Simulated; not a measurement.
## Structure relaxation of ScZn12

Level of theory: DFT PBE, scalar-relativistic, plane waves, PAW.

The start is a database structure of ScZn12, space group C2/m (No. 12).

The final relaxation ran on this input, with the default PAW datasets:

```yaml
crystal:
  lattice:
    - [5.0266416213, -4.3476064439, 0.0]
    - [5.0266416213, 4.3476064439, 0.0]
    - [-2.5515290723, 0.0, 4.3823501898]
  atoms:
    - { symbol: Sc, position: [0.0, 0.0, 0.0] }
    - { symbol: Zn, position: [0.5, 0.0, 0.5] }
    - { symbol: Zn, position: [0.0, 0.5, 0.0] }
    - { symbol: Zn, position: [0.0, 0.5, 0.5] }
    - { symbol: Zn, position: [0.5, 0.0, 0.0] }
    - { symbol: Zn, position: [0.64859565, 0.64859565, 0.64874121] }
    - { symbol: Zn, position: [0.64820831, 0.35179169, 0.0] }
    - { symbol: Zn, position: [0.35179169, 0.64820831, 0.0] }
    - { symbol: Zn, position: [0.35140435, 0.35140435, 0.35125879] }
    - { symbol: Zn, position: [0.21378467, 0.21378467, 0.71362665] }
    - { symbol: Zn, position: [0.21376459, 0.78623541, 0.5] }
    - { symbol: Zn, position: [0.78623541, 0.21376459, 0.5] }
    - { symbol: Zn, position: [0.78621533, 0.78621533, 0.28637335] }
basis:
  ecutwfc: 420
kpoints:
  mp_grid: { grid: [6, 6, 8] }
hamiltonian:
  xc: pbe
scf:
  occupations: { method: gaussian, width: 0.1 }
output:
  forces: true
  stress: true
  eigenvalues: true
relax:
  adjacent_minimum: "off"
  f_tol: 0.01
  max_steps: 80
  cell: { stress_tol: 0.05 }
```

Launched as:

```bash
dft run input.yaml --threads 4 --pin off --max-ram 10240MiB --backend cpu --events-out ev --progress --plain --runs-dir out
```

Time: 3.6 min on 4 threads of Intel(R) Xeon(R) Platinum 8375C CPU @ 2.90GHz (Ice Lake), with other jobs on the host, peak memory 1.6 GiB.

The program printed at the end:

```
SCF converged after 8 iterations
Free energy (F): -41965.918365 eV
Harris-Foulkes:  -41965.918365 eV  (|F-HF|=7.28e-12)
Internal energy: -41965.903367 eV  (E = F + TS)
E sigma→0 (E₀):  -41965.910866 eV
Entropy (-TS):   -0.014998 eV (-1.154 meV/atom)
Fermi energy:    11.264807 eV
--- Per-component energies (eV) ---
  E_band       = 466.905956
  E_kinetic    = 1835.733721
  E_local      = -19588.130520  (includes V_loc(G=0)·N_el)
  E_nonlocal   = 7401.062708
  E_hartree    = 8194.100333
  E_xc         = -1761.363987
  E_vxc        = -766.674703  (∫ρ·V_xc dr)
  E_paw        = -22845.179267  (= ΣΔE_a)
  E_vpaw       = -4803.281515  (= ΣTr[D̂ρ^β])
  E_aug_tail   = -0.004408  (compensation charges beyond the density's cutoff)
  E_ewald      = -15202.121946
  E_smearing   = -0.014998  (= −TS)
  E_closure    = 0.000000  (closes the sum)
  Σ components = -41965.918365   (vs F -41965.918365, Δ=0.00e0)
--- Forces (eV/Å), atoms counted from 1 ---
  atom   1  Sc     0.00000000     0.00000000     0.00000000
  atom   2  Zn     0.00000000     0.00000000     0.00000000
  atom   3  Zn     0.00000000     0.00000000     0.00000000
  atom   4  Zn     0.00000000     0.00000000     0.00000000
  atom   5  Zn     0.00000000     0.00000000     0.00000000
  atom   6  Zn    -0.00078353     0.00000000     0.00037183
  atom   7  Zn     0.00000000     0.00071137     0.00000000
  atom   8  Zn     0.00000000    -0.00071137     0.00000000
  atom   9  Zn     0.00078353     0.00000000    -0.00037183
  atom  10  Zn     0.00118463     0.00000000     0.00125908
  atom  11  Zn     0.00000000    -0.00190537     0.00000000
  atom  12  Zn     0.00000000     0.00190537     0.00000000
  atom  13  Zn    -0.00118463     0.00000000    -0.00125908
  max |Σ_I F_I| component: 2.17e-19 eV/Å
--- Stress (GPa, compression-positive) ---
       -0.015727       0.000000      -0.004792
        0.000000      -0.015283       0.000000
       -0.004792       0.000000      -0.005601
  P = ⅓ Tr σ = -0.0122 GPa (-0.122 kbar)
--- Relaxed structure (5 steps of the walk, 5 accepted, 2 SCFs on fresh bases) ---
  F+E_penalty+E_count = -41965.91836535 eV   max|allowed force component| = 1.905e-3 eV/Å   (the final SCF, on the basis selected at the relaxed cell)
  cell:  # Å, volume = 199.7129 Å³
    - [5.094465, -4.388353, -0.029495]
    - [5.094465, 4.388353, -0.029495]
    - [-2.611671, 0.000000, 4.481709]
  atoms:
    - { symbol: Sc, position: [0.000000, 0.000000, 0.000000] }
    - { symbol: Zn, position: [0.500000, 0.000000, 0.500000] }
    - { symbol: Zn, position: [0.000000, 0.5, 0.000000] }
    - { symbol: Zn, position: [0.000000, 0.500000, 0.500000] }
    - { symbol: Zn, position: [0.5, 0.000000, 0.000000] }
    - { symbol: Zn, position: [0.649009, 0.649009, 0.649713] }
    - { symbol: Zn, position: [0.648973, 0.351027, 0.000000] }
    - { symbol: Zn, position: [0.351027, 0.648973, 0.000000] }
    - { symbol: Zn, position: [0.350991, 0.350991, 0.350287] }
    - { symbol: Zn, position: [0.212893, 0.212893, 0.712631] }
    - { symbol: Zn, position: [0.212959, 0.787041, 0.500000] }
    - { symbol: Zn, position: [0.787041, 0.212959, 0.500000] }
    - { symbol: Zn, position: [0.787107, 0.787107, 0.287369] }
```

Total energies depend on the potentials used, so only differences within one code and one set of settings carry meaning.

The result has space group I4/mmm (No. 139). Sc has 20 Zn at 3.08–3.36 Å; Zn on Wyckoff site f (4 atoms of the primitive cell) has 10 Zn at 2.57–2.70 Å and 2 Sc at 3.36 Å; Zn on Wyckoff site i (4 atoms of the primitive cell) is coordinated by 9 Zn at 2.62–2.86 Å, 1 Sc at 3.08 Å and 4 Zn at 3.19 Å; around Zn on Wyckoff site j (4 atoms of the primitive cell) lie 6 Zn at 2.57–2.64 Å, 4 Zn at 2.84–2.86 Å and 2 Sc at 3.20 Å.

Against the elements it lies at -0.13 eV/atom. Formation energies are uncorrected and refer to the elements' standard structures at the same level.

The k mesh leaves about 4 meV/atom of noise in metals.

A structure relaxed within its symmetry needn't be a true minimum.